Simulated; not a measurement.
This script for a convergence test of the plane-wave cutoff of BAs, space group F-43m with the program through its Python package holds a mistake.

Script `ecut_bas.py`:
```python
import dft as az
from pymatgen.core import Lattice, Structure
from pymatgen.io.ase import AseAtomsAdaptor
from tabulate import tabulate

XC = "pbe"
SMEARING = "fixed"


def main() -> None:
    pmg_structure = Structure(
        Lattice([(0.0, 2.3885, 2.3885), (2.3885, 0.0, 2.3885), (2.3885, 2.3885, 0.0)]),
        ["B", "As"],
        [
            (0.0, 0.0, 0.0),
            (0.25, 0.25, 0.25),
        ],
    )
    structure = az.Crystal.from_ase(AseAtomsAdaptor.get_atoms(pmg_structure))

    job = structure.calculation()
    job = job.functional(XC)
    job = job.kpoints(8)
    job = job.occupations(SMEARING)
    job = job.forces()
    job = job.stress()

    rows = []
    for value in [250, 350, 450, 550]:
        summary = job.basis(value).run(threads=1).report
        rows.append((value, summary["free_energy_ev"] / len(summary["lattice"]["sites"]), summary.n_iterations, sum(summary["stress_gpa"][i][i] for i in range(3)) / 3, max(abs(f) for row in summary["forces_ev_ang"] for f in row), summary["n_pw"]))

    print(tabulate(rows, headers=["cutoff (eV)", "F/atom (eV)", "iterations", "P (GPa)", "max component (eV/A)", "plane waves"], floatfmt=".4f", tablefmt="plain"))

    for row in rows[:-1]:
        shift = 1000 * (row[1] - rows[-1][1])
        print(f"{row[0]}: {shift:+.2f} meV/atom" + ("  (within 1 meV)" if abs(shift) < 1 else ""))


if __name__ == "__main__":
    main()
```

```console
$ python ecut_bas.py
DeckWarning: basis.ecutwfc = 250 eV is below the records' recommended 420 eV, and the density's cutoff is lower with it unless basis.ecutrho_ratio is high enough to keep the records' density cutoff: compare with a run at a higher cutoff
Traceback (most recent call last):
  File "ecut_bas.py", line 41, in <module>
    main()
    ~~~~^^
  File "ecut_bas.py", line 31, in main
    rows.append((value, summary["free_energy_ev"] / len(summary["lattice"]["sites"]), summary.n_iterations, sum(summary["stress_gpa"][i][i] for i in range(3)) / 3, max(abs(f) for row in summary["forces_ev_ang"] for f in row), summary["n_pw"]))
                                                                                      ^^^^^^^^^^^^^^^^^^^^
AttributeError: 'dict' object has no attribute 'n_iterations'
```
(Warnings from the package without file and line.)

What is wrong, and how is it mended?

The fault: the report is a dict and is read by key. Mended:

```diff
--- before
+++ after
@@ -30,3 +30,3 @@
         summary = job.basis(value).run(threads=1).report
-        rows.append((value, summary["free_energy_ev"] / len(summary["lattice"]["sites"]), summary.n_iterations, sum(summary["stress_gpa"][i][i] for i in range(3)) / 3, max(abs(f) for row in summary["forces_ev_ang"] for f in row), summary["n_pw"]))
+        rows.append((value, summary["free_energy_ev"] / len(summary["lattice"]["sites"]), summary["n_iterations"], sum(summary["stress_gpa"][i][i] for i in range(3)) / 3, max(abs(f) for row in summary["forces_ev_ang"] for f in row), summary["n_pw"]))
```

After the fix:

```console
$ python ecut_bas.py
DeckWarning: basis.ecutwfc = 250 eV is below the records' recommended 420 eV, and the density's cutoff is lower with it unless basis.ecutrho_ratio is high enough to keep the records' density cutoff: compare with a run at a higher cutoff
DeckWarning: basis.ecutwfc = 350 eV is below the records' recommended 420 eV, and the density's cutoff is lower with it unless basis.ecutrho_ratio is high enough to keep the records' density cutoff: compare with a run at a higher cutoff
  cutoff (eV)    F/atom (eV)    iterations    P (GPa)    max component (eV/A)    plane waves
          250     -2505.6442             6     2.7616                  0.0000            259
          350     -2506.0399             6     2.8474                  0.0000            411
          450     -2506.0496             6     2.7664                  0.0000            609
          550     -2506.0501             6     2.7657                  0.0000            821
250: +405.85 meV/atom
350: +10.18 meV/atom
450: +0.45 meV/atom  (within 1 meV)
```
(Warnings from the package without file and line.)

Caveats:
- Forces vanish by symmetry here and test nothing.
- Pressure is positive in compression.
- The starting cell is as deposited in a crystallographic database; the results hold for this polymorph, which needn't be the stable one.
- Shifts are counted from the last row, which is itself no proven limit.
- Run time: 4.1 s on 1 thread of Arm Neoverse V2 (shared host), peak memory 0.42 GiB.
